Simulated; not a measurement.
Runs of the program on ThAs. Symmetry: Fm-3m, No. 225, cubic system. Conventional cell: a = 5.972 Å, b = 5.972 Å, c = 5.972 Å, α = 90.00°, β = 90.00°, γ = 90.00°. Th (site symmetry m-3m) is surrounded by 6 As at 2.99 Å. As (site symmetry m-3m) is surrounded by 6 Th at 2.99 Å.

```tsv
task	level	U	hubbard projectors	double counting	points for each segment of the path	gap on the mesh (eV)	pressure (GPa)
density of states	PBEsol+U	Th f U = 4 eV	ortho-atomic (the default)	fll (the default)	-	none	0.7
band structure	LDA	-	-	-	14	none	-3.2
density of states	PBEsol+U	Th f U = 3 eV	ortho-atomic (the default)	fll (the default)	-	none	0.1
density of states	PBEsol+U	Th f U = 8 eV	ortho-atomic (the default)	fll (the default)	-	none	(b)
density of states	PBEsol+U	Th f U = 6 eV	ortho-atomic (the default)	fll (the default)	-	none	(a)
```

Alike in all rows: potentials or basis built-in PAW; no spin polarisation; cell as given; k mesh 8 × 8 × 8; cutoff (eV) 420; smearing fermi-dirac 0.05 eV.

Question: Fill in the values left out.

Answer: (a) 1.9; (b) 2.9.

Caveats: spin-orbit coupling is left out, which moves the levels of the heavy elements; the PAW data sets come from PBE, with cores solved anew for the run's functional, which leaves a small shift of forces and pressure; the magnetic or orbital state may not be the lowest (some runs); U without spin polarisation on a metal has little footing (some runs); the U is typed as a test and isn't derived for this compound (some runs); the density of states is complete only up to the lowest level of the last band computed (some runs).

A k mesh can miss the band edges, and the runs leave out spin-orbit coupling on As, Th.

A gap of «none» marks a metal or a gap under the smearing width.

Not every run made on this cell is shown here.

Time and hardware: 5 timed runs behind this (inputs of 2 atoms) took 4 to 5 s of wall time each (median 4.6 s), on 2 threads of AMD EPYC 7R43 (Zen 3). Among them: LDA band structure, 4.7 s. Launch command: `dft run input.yaml --threads 2 --pin off --max-ram 5632MiB --backend cpu --events-out ev --progress --plain --runs-dir out`. The hosts were shared, and the program was a development build.
